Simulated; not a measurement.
TaMoW under changes of volume

One of the cells (16.472 Å³/atom); the others are scaled copies at fixed shape and fractional positions:

```xyz
3
Lattice="0.0000 2.2861 6.7469 1.6019 0.0000 6.7469 1.6019 2.2861 0.0000" Properties=species:S:1:pos:R:3 pbc="T T T"
W     1.6019    2.2861    4.5351
Ta    1.6019    2.2861    8.9910
Mo    1.6019    2.2861   13.4613
```

The cell comes from a database or a generator and needn't be the stable form of this composition.

* Program: an electronic-structure code
* Functional: PBEsol
* Potentials or basis: all-electron LAPW, scalar-relativistic
* Cutoff: 279 eV (chosen from the basis error)
* Basis error allowed: 0.001 eV/atom
* k mesh: 10 × 10 × 10
* Occupations: fermi-dirac, width 0.05 eV
* Spin: no spin polarisation

```csv
volume (Å³/atom),energy over the lowest point (meV/atom),pressure (GPa),largest force (eV/Å)
15.484,20.88,11.4,0.185
15.813,4.20,5.0,0.125
16.143,0.00,-0.8,0.070
16.472,?,?,?
16.801,24.23,-10.6,0.026
17.131,50.54,-14.8,0.069
17.460,85.06,-18.6,0.108
```

Q: What does the run at 16.472 Å³/atom give?

A: Energy over the lowest point 7.05 meV/atom; pressure -6.0 GPa; largest force 0.030 eV/Å.

Worked out: A Birch-Murnaghan fit of order 3 (a polynomial in V^(-2/3)) to the other rows has its minimum at 16.10 Å³/atom with B0 = V·E''(V) = 271 GPa and B' = 4.1 at fixed shape and positions, which overstates the stiffness. It gives 7.05 meV/atom at 16.472 Å³/atom, against the run's 7.05, and -dE/dV = -6.0 GPa, against -6.0.

Energies are extrapolated to zero smearing.

The runs don't all hold the same shells in valence.

Time and hardware: 7 timed runs behind this (PBEsol single point; inputs of 3 atoms) needed 2.8 to 3.5 min of wall time each (median 3.1 min), on 2 threads of Arm Neoverse V2. Launch command: `dft run input.yaml --threads 2 --pin off --max-ram 8192MiB --backend cpu --events-out ev --progress --plain --runs-dir out`. The hosts were shared with other jobs. The program was a development build.
